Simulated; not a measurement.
Na3MgPCO7 and a variant

Base: an entry of the Crystallography Open Database (COD; perhaps a calculated or model structure), its atoms then relaxed with PBE in this cell.

```xyz
26
Lattice="5.1560 0.0000 0.0000 0.0000 6.6165 0.0000 -0.0475 0.0000 8.8265" Properties=species:S:1:pos:R:3 pbc="T T T"
Na    3.8482    6.5787    2.3395
Na    1.2604    3.2705    6.4870
Na    1.2604    0.0377    6.4870
Na    3.8482    3.3460    2.3395
Na    3.8903    1.6541    8.1063
Na    1.2182    4.9623    0.7203
Mg    4.0023    4.9623    5.7069
Mg    1.1063    1.6541    3.1196
P     3.6194    1.6541    5.1649
P     1.4892    4.9623    3.6616
C     3.7192    4.9623    8.2691
C     1.3894    1.6541    0.5574
O     4.8946    4.9623    7.7209
O     0.2140    1.6541    1.1056
O     2.6754    4.9623    7.4959
O     2.4332    1.6541    1.3306
O     3.6376    4.9623    0.7253
O     1.4709    1.6541    8.1012
O     3.9857    2.9001    6.0193
O     1.1228    6.2084    2.8072
O     1.1228    3.7163    2.8072
O     3.9857    0.4081    6.0193
O     4.3639    1.6541    3.8100
O     0.7447    4.9623    5.0165
O     3.0255    4.9623    3.9380
O     2.0831    1.6541    4.8885
```

Atom numbers follow the list; atoms alike are taken as one site, whose name carries the number of the first.

All values are calculated (DFT, PBE, plane waves and PAW, scalar-relativistic, 420 eV cutoff, Γ-centred 4×3×3 k-points, Fermi–Dirac smearing 0.02 eV), not measured.

Gradients in 10²¹ V/m²:

```
site           atoms  V_zz base  η base  V_zz variant  η variant
 Na1      1, 2, 3, 4      -0.95    0.43         -1.14       0.36
 Na5            5, 6       1.74    0.77          1.77       0.92
  Mg            7, 8       0.58    0.13         -0.71       0.79
   P           9, 10       0.29    0.76          0.92       0.39
   C          11, 12       2.52    0.02          2.62       0.12
 O13          13, 14      11.57    0.83         11.47       0.82
 O15          15, 16      11.75    0.75         11.36       0.76
 O17          17, 18      11.74    0.94        -11.19       0.88
 O19  19, 20, 21, 22       8.59    0.07          8.17       0.09
 O23          23, 24       8.93    0.09          7.92       0.12
 O25          25, 26       8.69    0.22          8.59       0.21
```

(1) Which change was made?
A. volume scaled by 0.98, ions at fixed fractional positions
B. z compressed by 3 %, ions at fixed fractional positions
C. z stretched by 3 %, ions at fixed fractional positions
D. volume scaled by 1.06, ions at fixed fractional positions

Answers

(1) B. The largest change of V_zz along a kept axis is on O23, from 8.93 to 7.92. In per cent, |V_zz| changes by +2 to +19 on Na, +4 on C, -11 to -1 on O (all sites that start above 0.5, bar those whose gradient vanishes or changes sign or whose main axis turns by over 40°). On P V_xx and V_yy change places (or their axes turn by over 50°), so the two values of η hide a larger change. On O17, Mg the largest principal value lies along another axis in the second run, so the two V_zz can't be compared directly.

For the variant: At this changed cell the PBE pressure is 8 GPa. The atoms aren't relaxed in the changed cell (largest force 2.3 eV/Å).

Timing: 5 timed runs behind this (inputs of 26 atoms) needed 54 s to 3.1 min of wall time each (median 56 s), on one thread of Arm Neoverse V1. Launch command: `dft run input.yaml --threads 1 --pin off --max-ram 3072MiB --backend cpu --events-out ev --progress --plain --runs-dir out`. The hosts were shared, and the program was a development build.
